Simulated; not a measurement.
## Calculated quadrupolar parameters for WO3 at a changed volume

The cell is a measured structure from the Crystallography Open Database (COD), relaxed with PBE at fixed cell and then changed (volume scaled by 1.06, ions relaxed).

Space group P6/mmm (No. 191); a = 7.4411, c = 3.9755 Å, γ = 120.00°.

| site | Wyckoff | site symmetry | x | y | z |
| --- | --- | --- | --- | --- | --- |
| W | 3f | mmm | 0.5000 | 0.0000 | 0.0000 |
| O4 | 3g | mmm | 0.5000 | 0.0000 | 0.5000 |
| O7 | 6l | mm2 | 0.2148 | 0.4297 | 0.0000 |

One atom of each set is listed.

The numbers come from a DFT calculation (PBE, plane waves and PAW, scalar-relativistic, 420 eV cutoff, Γ-centred 5×5×8 k-points, Fermi–Dirac smearing 0.02 eV).

C_Q = eQV_zz/h, which is 24.18 MHz for Q = 1 b and V_zz = 10²¹ V/m²; η = (V_xx − V_yy)/V_zz. ν_Q = 3|C_Q|/[2I(2I − 1)].

¹⁷O: I = 5/2, Q = -25.58 mb. Q values from Pyykkö, Mol. Phys. 116, 1328 (2018).

(1) What field gradients does the calculation give at each kind of site?

Results:

(1) 

```tsv
site	atoms	first shell	C_Q (MHz)	η	ν_Q (MHz)
O4	3	2 W at 1.99 Å, angle 180°	-3.24	0.14	0.486
O7	6	2 W at 1.91 Å, angle 153°	-1.65	0.08	0.248
```

At O4 V_zz points along the line of its two bonds (within 1°). At O7 V_zz runs parallel to the line that joins its two neighbours (within 1°).

W has no stable isotope with a ground-state quadrupole moment in the table, so these sites are left out.

Without spin–orbit coupling the gradients at and beside W can be off by some per cent, at some sites by more. At this changed cell the PBE pressure is -7 GPa.

The run behind this (12 atoms in its input) took 13 s of wall time on 4 threads of Arm Neoverse V2, with a peak memory of 0.73 GiB. Command: `dft run input.yaml --threads 4 --pin off --max-ram 8192MiB --backend cpu --events-out ev --progress --plain --runs-dir out`. The host was shared, and the program was a development build.
